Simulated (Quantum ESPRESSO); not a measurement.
A run of Quantum ESPRESSO 7.5 is set up as follows.

pw.in

```
&CONTROL
  calculation = 'vc-relax'
  prefix = 'pwscf'
  outdir = './tmp'
  pseudo_dir = './pseudo'
  tprnfor = .true.
  tstress = .true.
  disk_io = 'low'
  nstep = 40
  forc_conv_thr = 0.0004
  etot_conv_thr = 1d-05
/
&SYSTEM
  ibrav = 0
  nat = 4
  ntyp = 2
  ecutwfc = 80
  nbnd = 26
  occupations = 'smearing'
  smearing = 'fd'
  degauss = 0.00367493
/
&ELECTRONS
  conv_thr = 8d-10
  electron_maxstep = 120
  mixing_beta = 0.5
/
&IONS
  ion_dynamics = 'bfgs'
/
&CELL
  cell_dynamics = 'bfgs'
  press = 0
  press_conv_thr = 0.3
/
ATOMIC_SPECIES
Ga    69.7230 Ga.upf
P     30.9738 P.upf
CELL_PARAMETERS angstrom
   3.8417188846    0.0000000000    0.0000000000
  -1.9208594423    3.3270261483    0.0000000000
   0.0000000000    0.0000000000    6.3329327300
ATOMIC_POSITIONS crystal
Ga     0.3333333333    0.6666666667    0.0000544900
Ga     0.6666666667    0.3333333333    0.5000544900
P      0.3333333333    0.6666666667    0.3739455100
P      0.6666666667    0.3333333333    0.8739455100
K_POINTS automatic
8 8 4 0 0 0
```

Potentials or basis: PseudoDojo 0.4.1 SR PBEsol standard.

Run with:

```sh
$ OMP_NUM_THREADS=1 pw.x -in pw.in > pw.out
```

(1) Estimate the relaxed cell.

(2) Predict the relaxed volume.

Answers

(1) a = 3.834 Å, b = 3.834 Å, c = 6.318 Å, α = 90.00°, β = 90.00°, γ = 120.00°.

(2) 20.10 Å³/atom.

Time and hardware: the PBEsol cell relaxation behind this (4 atoms in its input) needed 6.5 min of wall time on one thread of Arm Neoverse V1. The host was shared, so the time is rough.
